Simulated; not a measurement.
# Sensitivity of the gradients in BN with oxygen replacing N to the input

This input was run with an electronic-structure code:

```yaml
crystal:
  lattice:
    - [0.0, 5.4225, 5.4225]
    - [5.4225, 0.0, 5.4225]
    - [5.4225, 5.4225, 0.0]
  atoms:
    - { symbol: B, position: [-0.0047783893, -0.0047783893, -0.005187665] }
    - { symbol: B, position: [-0.0047783893, -0.0047783893, 0.3480777769] }
    - { symbol: B, position: [-0.000335584, -0.000335584, 0.6670022507] }
    - { symbol: B, position: [-0.0047809619, 0.3484778762, -0.0051817905] }
    - { symbol: B, position: [-0.00015969, 0.3338350904, 0.3334127863] }
    - { symbol: B, position: [-0.00015969, 0.3338350904, 0.6662451466] }
    - { symbol: B, position: [-0.0003443022, 0.6674194462, -0.000754151] }
    - { symbol: B, position: [-0.0001566466, 0.6666609215, 0.3334145292] }
    - { symbol: B, position: [-0.0003443022, 0.6674194462, 0.6670123404] }
    - { symbol: B, position: [0.3484778762, -0.0047809619, -0.0051817905] }
    - { symbol: B, position: [0.3338350904, -0.00015969, 0.3334127863] }
    - { symbol: B, position: [0.3338350904, -0.00015969, 0.6662451466] }
    - { symbol: B, position: [0.333821248, 0.333821248, -0.0005634254] }
    - { symbol: B, position: [0.3335452254, 0.3335452254, 0.3331214412] }
    - { symbol: B, position: [0.333821248, 0.333821248, 0.6662542627] }
    - { symbol: B, position: [0.333825842, 0.6666567553, -0.0005643369] }
    - { symbol: B, position: [0.333825842, 0.6666567553, 0.3334150729] }
    - { symbol: B, position: [0.3339307914, 0.6667407609, 0.6663308905] }
    - { symbol: B, position: [0.6674194462, -0.0003443022, -0.000754151] }
    - { symbol: B, position: [0.6666609215, -0.0001566466, 0.3334145292] }
    - { symbol: B, position: [0.6674194462, -0.0003443022, 0.6670123404] }
    - { symbol: B, position: [0.6666567553, 0.333825842, -0.0005643369] }
    - { symbol: B, position: [0.6666567553, 0.333825842, 0.3334150729] }
    - { symbol: B, position: [0.6667407609, 0.3339307914, 0.6663308905] }
    - { symbol: B, position: [0.6674205345, 0.6674205345, -0.0007538679] }
    - { symbol: B, position: [0.6667391554, 0.6667391554, 0.3335297547] }
    - { symbol: B, position: [0.6667391554, 0.6667391554, 0.6663252679] }
    - { symbol: O, position: [0.0835341883, 0.0835341883, 0.0831324783], spin: 1.0 }
    - { symbol: "N", position: [0.0834262135, 0.0834262135, 0.4160911649] }
    - { symbol: "N", position: [0.0834262135, 0.0834262135, 0.7503897415] }
    - { symbol: "N", position: [0.0834195388, 0.4165078462, 0.0830122712] }
    - { symbol: "N", position: [0.0834158033, 0.4169191723, 0.4164991789] }
    - { symbol: "N", position: [0.0834195388, 0.4165078462, 0.7503936772] }
    - { symbol: "N", position: [0.0834171992, 0.7508024942, 0.0830108298] }
    - { symbol: "N", position: [0.0834171992, 0.7508024942, 0.4161028101] }
    - { symbol: "N", position: [0.0837697525, 0.7501307767, 0.7497164021] }
    - { symbol: "N", position: [0.4165078462, 0.0834195388, 0.0830122712] }
    - { symbol: "N", position: [0.4169191723, 0.0834158033, 0.4164991789] }
    - { symbol: "N", position: [0.4165078462, 0.0834195388, 0.7503936772] }
    - { symbol: "N", position: [0.4169136823, 0.4169136823, 0.083003236] }
    - { symbol: "N", position: [0.4169136823, 0.4169136823, 0.4165027327] }
    - { symbol: "N", position: [0.4168923603, 0.4168923603, 0.7497743063] }
    - { symbol: "N", position: [0.4165063554, 0.75080154, 0.083012719] }
    - { symbol: "N", position: [0.4168959507, 0.750183168, 0.4164863781] }
    - { symbol: "N", position: [0.4168959507, 0.750183168, 0.7497678365] }
    - { symbol: "N", position: [0.7508024942, 0.0834171992, 0.0830108298] }
    - { symbol: "N", position: [0.7508024942, 0.0834171992, 0.4161028101] }
    - { symbol: "N", position: [0.7501307767, 0.0837697525, 0.7497164021] }
    - { symbol: "N", position: [0.75080154, 0.4165063554, 0.083012719] }
    - { symbol: "N", position: [0.750183168, 0.4168959507, 0.4164863781] }
    - { symbol: "N", position: [0.750183168, 0.4168959507, 0.7497678365] }
    - { symbol: "N", position: [0.7501254454, 0.7501254454, 0.0833621624] }
    - { symbol: "N", position: [0.7501787524, 0.7501787524, 0.4164879143] }
    - { symbol: "N", position: [0.7501254454, 0.7501254454, 0.74972028] }
magnetization:
  spin_polarized: true
kpoints:
  mp_grid: { grid: [3, 3, 3] }
scf:
  occupations: { method: fermi_dirac, width: 0.01 }
hamiltonian:
  xc: pbe
  pseudopotentials: { kind: paw }
output:
  forces: true
  stress: true
  populations: true
  efg:
    quadrupole_moments_barn: { B: 0.04059, O: -0.02558, "N": 0.02044 }
    contact_densities: true
accuracy: medium
```

It converged. Of its output the block on the nuclei alone is shown, without the SCF iterations, energies, forces and stress (one atom of each set):

```
--- PAW observables at the nuclei: V_zz in 10²¹ V/m², potentials from the cell's mean, atoms counted from 1 ---
  atom   1  B  V_zz =    +1.602044   η = 0.0000   by run symmetry: allowed   C_q = +1.5723 MHz
            electrostatic potential = -327.077437 V   contact ρ = 485.993277 e/Å³   contact ρ_s (e/Å³): all electrons +0.020109, valence +0.038315
  atom   3  B  V_zz =    +0.150571   η = 0.5050   by run symmetry: allowed   C_q = +0.1478 MHz
            electrostatic potential = -327.609452 V   contact ρ = 485.885483 e/Å³   contact ρ_s (e/Å³): all electrons +0.005999, valence +0.007483
  atom   5  B  V_zz =    +0.108520   η = 0.9754   by run symmetry: allowed   C_q = +0.1065 MHz
            electrostatic potential = -327.680664 V   contact ρ = 485.865046 e/Å³   contact ρ_s (e/Å³): all electrons +0.003488, valence +0.006115
  atom  14  B  V_zz =    -0.000367   η = 0.8371   by run symmetry: allowed   C_q = -0.0004 MHz
            electrostatic potential = -327.760544 V   contact ρ = 485.893869 e/Å³   contact ρ_s (e/Å³): all electrons +0.008535, valence +0.008968
  atom  18  B  V_zz =    +0.034027   η = 0.0016   by run symmetry: allowed   C_q = +0.0334 MHz
            electrostatic potential = -327.785234 V   contact ρ = 485.878014 e/Å³   contact ρ_s (e/Å³): all electrons +0.000931, valence +0.003219
  atom  28  O  V_zz =    +0.000655   η = 0.1762   by run symmetry: allowed   C_q = -0.0004 MHz
            electrostatic potential = -624.123160 V   contact ρ = 2158.175472 e/Å³   contact ρ_s (e/Å³): all electrons +1.740909, valence +1.702419
  atom  29  N  V_zz =    +0.350853   η = 0.9435   by run symmetry: allowed   C_q = +0.1734 MHz
            electrostatic potential = -517.790169 V   contact ρ = 1411.361692 e/Å³   contact ρ_s (e/Å³): all electrons +0.091291, valence +0.089146
  atom  32  N  V_zz =    -0.134997   η = 0.0023   by run symmetry: allowed   C_q = -0.0667 MHz
            electrostatic potential = -517.942933 V   contact ρ = 1411.341937 e/Å³   contact ρ_s (e/Å³): all electrons +0.068839, valence +0.068060
  atom  36  N  V_zz =    -0.073736   η = 0.0080   by run symmetry: allowed   C_q = -0.0364 MHz
            electrostatic potential = -517.934584 V   contact ρ = 1411.378805 e/Å³   contact ρ_s (e/Å³): all electrons +0.075607, valence +0.074975
  atom  42  N  V_zz =    +0.047293   η = 0.9165   by run symmetry: allowed   C_q = +0.0234 MHz
            electrostatic potential = -518.012763 V   contact ρ = 1411.433246 e/Å³   contact ρ_s (e/Å³): all electrons +0.141880, valence +0.140147
```

Problem. Can these gradients be trusted, and how do they compare with a run on standard settings?

Solution. They agree with the standard run. Against the standard input the change is `accuracy`: not typed → medium. A site carries the number of its first atom; V_zz in 10²¹ V/m².

```tsv
site	atom	V_zz standard	η standard	V_zz here	η here
B1	1	1.60	0.00	1.60	0.00
B3	3	0.15	0.51	0.15	0.51
B5	5	0.11	0.98	0.11	0.98
B18	18	0.034	0.00	0.034	0.00
O	28	<0.005	–	<0.005	–
N29	29	0.35	0.94	0.35	0.94
N32	32	-0.13	0.00	-0.13	0.00
N36	36	-0.074	0.01	-0.074	0.01
N42	42	0.047	0.92	0.047	0.92
```

All printed values agree. Other sites with |V_zz| of 0.02 or less aren't listed. New warnings: near symmetry operation missed by atoms, symmetry narrowed to a group.

On the reference run: The defect repeats with the cell of 54 atoms, so it feels its images: sites between two images don't show the values beside a lone defect, and zeros or small values of η there can come from the images' arrangement. The centre was started off its lattice site, so that it could distort. The defect cell has no gap above 0.1 eV on its mesh, so the values can hang on the smearing and the k-mesh. The run lost most of its start moments on O; a state with other moments may lie lower.

Timing: of two timed runs behind this (inputs of 54 atoms), the shorter took 2.2 min of wall time and the longer 6 min, on 4 threads of Arm Neoverse N1. Launch command: `dft run input.yaml --threads 4 --pin off --max-ram 8192MiB --backend cpu --events-out ev --progress --plain --runs-dir out`. The hosts were shared, and the program was a development build.
